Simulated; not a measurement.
**InHg: eigenvalues along the path**

```
In Hg
1.0
     1.78600    1.03115    4.38933
    -1.78600    1.03115    4.38933
     0.00000   -2.06230    4.38933
In Hg
1 1
Direct
  0.50000 0.50000 0.50000
  0.00000 0.00000 0.00000
```

Atoms are numbered in the order listed.

The cell is COD entry 2106113, as deposited and not checked against the literature; nothing was relaxed.

Theory: DFT, PBE, all-electron LAPW, Dirac equation with spin-orbit coupling.

The runs use a Γ-centred 11×11×11 k mesh, Fermi–Dirac smearing of 0.05 eV, basis error target 1 meV/atom, no spin polarisation.

Path points, in fractions of the reciprocal vectors: Γ (0.000, 0.000, 0.000), T (0.500, 0.500, 0.500), H2 (0.797, 0.203, 0.500), H0 (0.500, -0.203, 0.203), L (0.500, 0.000, 0.000), S0 (0.352, -0.352, 0.000), S2 (0.648, 0.000, 0.352), F (0.500, 0.000, 0.500). Levels in eV from the Fermi level, one of each degenerate spinor pair; bands 31 to 63, counted from the lowest band of the run. The gap is zero.

```
# k(1/Å) point b31 b33 b35 b37 b39 b41 b43 b45 b47 b49 b51 b53 b55 b57 b59 b61 b63
0.000 Γ -15.17 -15.15 -14.35 -14.31 -14.28 -9.70 -8.30 -8.24 -6.59 -6.47 -6.28 -1.14 0.51 6.10 6.91 9.42 9.62
0.143 - -15.17 -15.15 -14.35 -14.31 -14.27 -9.60 -8.30 -8.24 -6.60 -6.48 -6.28 -2.20 1.72 6.18 6.98 9.34 9.60
0.286 - -15.17 -15.14 -14.34 -14.30 -14.26 -9.32 -8.32 -8.26 -6.64 -6.49 -6.30 -3.65 3.59 6.45 7.18 9.02 9.62
0.429 - -15.16 -15.13 -14.34 -14.29 -14.25 -8.86 -8.35 -8.28 -6.70 -6.51 -6.33 -4.97 5.54 6.91 7.47 8.59 9.56
0.573 - -15.16 -15.13 -14.33 -14.29 -14.25 -8.39 -8.30 -8.20 -6.84 -6.53 -6.35 -6.02 6.91 7.79 7.92 8.25 9.22
0.716 T -15.16 -15.12 -14.33 -14.28 -14.24 -8.39 -8.31 -7.52 -7.37 -6.56 -6.36 -6.36 7.45 7.62 7.96 9.00 9.32
0.924 - -15.16 -15.13 -14.32 -14.28 -14.25 -8.40 -8.31 -7.47 -7.13 -6.53 -6.34 -6.24 5.55 5.77 8.37 8.85 10.30
1.133 - -15.15 -15.13 -14.32 -14.27 -14.26 -8.45 -8.30 -7.24 -6.74 -6.46 -6.15 -5.79 3.18 3.41 7.95 8.78 10.16
1.342 - -15.15 -15.13 -14.33 -14.28 -14.24 -8.49 -8.29 -7.05 -6.58 -6.40 -5.33 -4.93 1.04 1.26 6.52 7.49 10.36
1.550 - -15.15 -15.13 -14.34 -14.28 -14.23 -8.49 -8.28 -6.95 -6.56 -6.36 -4.04 -3.72 -0.71 -0.53 5.05 5.88 9.74
1.759 H2 -15.14 -15.12 -14.33 -14.28 -14.24 -8.45 -8.28 -6.87 -6.59 -6.39 -3.13 -2.65 -1.67 -1.10 3.84 4.44 9.02
1.864 - -15.14 -15.12 -14.32 -14.28 -14.24 -8.45 -8.28 -6.86 -6.61 -6.39 -3.18 -2.71 -1.69 -0.58 2.85 5.07 8.19
1.970 - -15.14 -15.12 -14.32 -14.28 -14.24 -8.45 -8.28 -6.85 -6.62 -6.40 -3.22 -2.79 -1.76 0.26 1.79 5.93 7.23
2.075 - -15.14 -15.12 -14.32 -14.28 -14.24 -8.45 -8.28 -6.85 -6.62 -6.40 -3.22 -2.79 -1.76 0.26 1.79 5.93 7.23
2.181 - -15.14 -15.12 -14.32 -14.28 -14.24 -8.45 -8.28 -6.86 -6.61 -6.39 -3.18 -2.71 -1.69 -0.58 2.85 5.07 8.19
2.286 H0 -15.14 -15.12 -14.33 -14.28 -14.24 -8.45 -8.28 -6.87 -6.59 -6.39 -3.13 -2.65 -1.67 -1.10 3.84 4.44 9.02
2.429 - -15.14 -15.12 -14.32 -14.28 -14.24 -8.43 -8.29 -6.84 -6.63 -6.43 -3.43 -3.17 -0.72 -0.07 3.20 3.61 8.57
2.572 - -15.14 -15.12 -14.32 -14.27 -14.24 -8.43 -8.30 -6.86 -6.64 -6.45 -3.88 -3.77 0.66 1.36 2.71 2.96 8.09
2.716 - -15.14 -15.12 -14.32 -14.27 -14.22 -8.44 -8.32 -6.93 -6.64 -6.39 -4.43 -4.05 1.93 2.33 2.60 3.12 7.65
2.859 - -15.14 -15.12 -14.33 -14.27 -14.20 -8.46 -8.34 -7.00 -6.62 -6.29 -4.83 -4.18 1.92 2.13 4.02 4.68 7.13
3.002 L -15.15 -15.11 -14.33 -14.27 -14.19 -8.47 -8.35 -7.02 -6.61 -6.23 -4.99 -4.22 1.84 2.07 5.32 5.80 6.38
3.211 - -15.15 -15.12 -14.33 -14.27 -14.21 -8.47 -8.34 -7.20 -6.64 -6.34 -5.89 -2.82 1.09 3.25 4.64 5.45 6.50
3.419 - -15.15 -15.13 -14.33 -14.29 -14.24 -8.54 -8.32 -7.88 -6.64 -6.51 -6.22 -1.34 1.07 3.09 5.01 5.57 7.37
3.628 - -15.16 -15.14 -14.33 -14.29 -14.27 -9.03 -8.29 -8.20 -6.62 -6.48 -6.34 -0.99 1.47 3.09 5.90 6.94 8.32
3.837 - -15.17 -15.15 -14.34 -14.30 -14.28 -9.52 -8.29 -8.24 -6.60 -6.46 -6.32 -1.08 0.78 5.14 6.40 8.67 9.12
4.045 Γ -15.17 -15.15 -14.35 -14.31 -14.28 -9.70 -8.30 -8.24 -6.59 -6.47 -6.28 -1.14 0.51 6.10 6.91 9.42 9.62
4.293 - -15.16 -15.15 -14.34 -14.30 -14.28 -9.45 -8.29 -8.23 -6.60 -6.46 -6.33 -0.75 0.57 4.89 5.98 8.29 9.07
4.540 - -15.15 -15.14 -14.33 -14.29 -14.26 -8.81 -8.28 -8.16 -6.65 -6.47 -6.29 0.18 0.53 2.99 4.26 5.94 6.88
4.788 - -15.14 -15.13 -14.32 -14.29 -14.24 -8.45 -8.28 -7.49 -6.71 -6.50 -5.93 -0.66 0.75 2.81 3.32 3.84 4.58
5.035 - -15.14 -15.12 -14.32 -14.28 -14.24 -8.42 -8.29 -6.82 -6.77 -6.47 -4.85 -2.10 -0.42 2.11 2.44 4.19 4.84
5.283 S0 -15.14 -15.12 -14.32 -14.28 -14.24 -8.45 -8.28 -6.84 -6.62 -6.40 -3.23 -2.80 -1.77 0.49 1.53 6.18 6.98
5.381 - -15.14 -15.12 -14.32 -14.28 -14.24 -8.44 -8.28 -6.84 -6.63 -6.41 -3.26 -2.88 -1.55 0.16 2.10 5.31 7.53
5.479 - -15.14 -15.12 -14.32 -14.28 -14.24 -8.44 -8.28 -6.85 -6.62 -6.42 -3.30 -2.94 -1.20 -0.36 3.05 4.22 8.39
5.577 - -15.14 -15.12 -14.32 -14.28 -14.24 -8.44 -8.28 -6.85 -6.62 -6.42 -3.30 -2.94 -1.20 -0.36 3.05 4.22 8.39
5.675 - -15.14 -15.12 -14.32 -14.28 -14.24 -8.44 -8.28 -6.84 -6.63 -6.41 -3.26 -2.88 -1.55 0.16 2.10 5.31 7.53
5.773 S2 -15.14 -15.12 -14.32 -14.28 -14.24 -8.45 -8.28 -6.84 -6.62 -6.40 -3.23 -2.80 -1.77 0.49 1.53 6.18 6.98
5.877 - -15.15 -15.13 -14.33 -14.29 -14.23 -8.48 -8.27 -6.88 -6.59 -6.34 -3.36 -2.25 -2.06 -0.11 1.43 7.16 7.96
5.981 - -15.15 -15.13 -14.34 -14.29 -14.22 -8.52 -8.26 -6.91 -6.55 -6.26 -3.52 -2.65 -1.35 -0.60 1.55 8.17 8.87
6.086 - -15.16 -15.14 -14.35 -14.30 -14.21 -8.56 -8.26 -6.93 -6.52 -6.19 -3.63 -2.96 -1.06 -0.78 1.93 8.64 8.96
6.190 - -15.16 -15.14 -14.36 -14.30 -14.20 -8.58 -8.27 -6.94 -6.50 -6.13 -3.68 -3.15 -1.26 -0.57 2.43 7.67 8.91
6.294 F -15.16 -15.14 -14.36 -14.30 -14.20 -8.59 -8.27 -6.94 -6.49 -6.11 -3.70 -3.22 -1.34 -0.51 2.69 7.26 8.86
```

Cost: the run behind this (2 atoms in its input) took 7.8 min of wall time on one thread (processor not recorded). The program was a development build.
